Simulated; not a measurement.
A run of the program:

input.yaml

```yaml
crystal:
  lattice:
    - [3.747011, 0.0, 0.0]
    - [0.0, 3.747011, 0.0]
    - [0.0, 0.0, 3.607305]
  atoms:
    - { symbol: Cu, position: [0.0, 0.0, 0.0] }
    - { symbol: F, position: [0.0, 0.5, 0.0] }
    - { symbol: F, position: [0.5, 0.0, 0.0] }
kpoints:
  mp_grid: { grid: [7, 7, 7] }
scf:
  occupations: { method: fermi_dirac, width: 0.05 }
hamiltonian:
  xc: pbesol
  pseudopotentials: { kind: all_electron, lapw: { basis_error: 0.002 } }
output:
  forces: true
  stress: true
relax:
  f_tol: 0.005
  max_steps: 60
  cell: { p_target: 20 }
```

Potentials or basis: all-electron LAPW, scalar-relativistic.

The run is started by

```bash
$ dft run input.yaml --threads 2 --pin off --max-ram 8192MiB --backend cpu --events-out ev --progress --plain --runs-dir out
```

Hardware: 2 threads of Arm Neoverse V2, with other jobs on the host.

Question: Estimate the wall time of this run.

Answer: Run time: 87 s on 2 threads of Arm Neoverse V2, on a shared host, peak memory 0.48 GiB. Counts: scf iterations 64, plane waves 1227, k points 40, bands 23, ion steps 12.
